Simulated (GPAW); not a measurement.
The system is Al3Cu.

```
Cu Al
1.0
     3.92415    0.00000    0.00000
     0.00000    3.92415    0.00000
     0.00000    0.00000    3.92415
Cu Al
1 3
Direct
  0.00000 0.00000 0.00000
  0.50000 0.50000 0.00000
  0.50000 0.00000 0.50000
  0.00000 0.50000 0.50000
```

The cell comes from a database or a generator and needn't be the stable form of this composition.

```yaml
Program: GPAW 26.7.0
Task: relaxation of cell and atoms
Functional: PBEsol
Potentials_or_basis: PAW data sets generated in the run's folder for this functional
Cutoff: 600 eV
Basis: pw
k_mesh: 7 × 7 × 7
Occupations: fermi-dirac, width 0.05 eV
Spin: no spin polarisation
```

At the start: pressure -2.0 GPa; volume 15.11 Å³/atom.

Task: How do energy, volume and symmetry change on relaxing?

Result: Over 3 steps the energy falls by 2.1 meV/atom and the volume is 14.78 Å³/atom (-2.1 %); space group Pm-3m (No. 221, to 0.05 Å).

The path:
```csv
step,energy change (eV),largest force (eV/Å),pressure (GPa),volume (Å³)
1,0.0000,0.0000,-2.05,60.43
2,-0.0015,0.0000,-1.86,60.30
3,-0.0082,0.0000,0.05,59.13
```

Final structure:
```cif
data_structure
_symmetry_space_group_name_H-M 'P 1'
_symmetry_Int_Tables_number 1
_cell_length_a 3.8958
_cell_length_b 3.8958
_cell_length_c 3.8958
_cell_angle_alpha 90.000
_cell_angle_beta 90.000
_cell_angle_gamma 90.000
_cell_volume 59.13
loop_
_atom_site_label
_atom_site_type_symbol
_atom_site_fract_x
_atom_site_fract_y
_atom_site_fract_z
_atom_site_occupancy
Cu1 Cu 0.00000 0.00000 0.00000 1
Al1 Al 0.50000 0.50000 0.00000 1
Al2 Al 0.50000 0.00000 0.50000 1
Al3 Al 0.00000 0.50000 0.50000 1
```

Caveat: with this Cu data set, volumes or pressures lay over 1.5 % or 2 GPa off other programs in two to four cells of ten; the real-space grid changes only in steps as the cell moves.

Time and hardware: the PBEsol cell relaxation behind this (4 atoms in its input) took 65 s of wall time on one thread of Intel Xeon Platinum 8259CL (Skylake/Cascade Lake). The host was shared, so the time is rough.
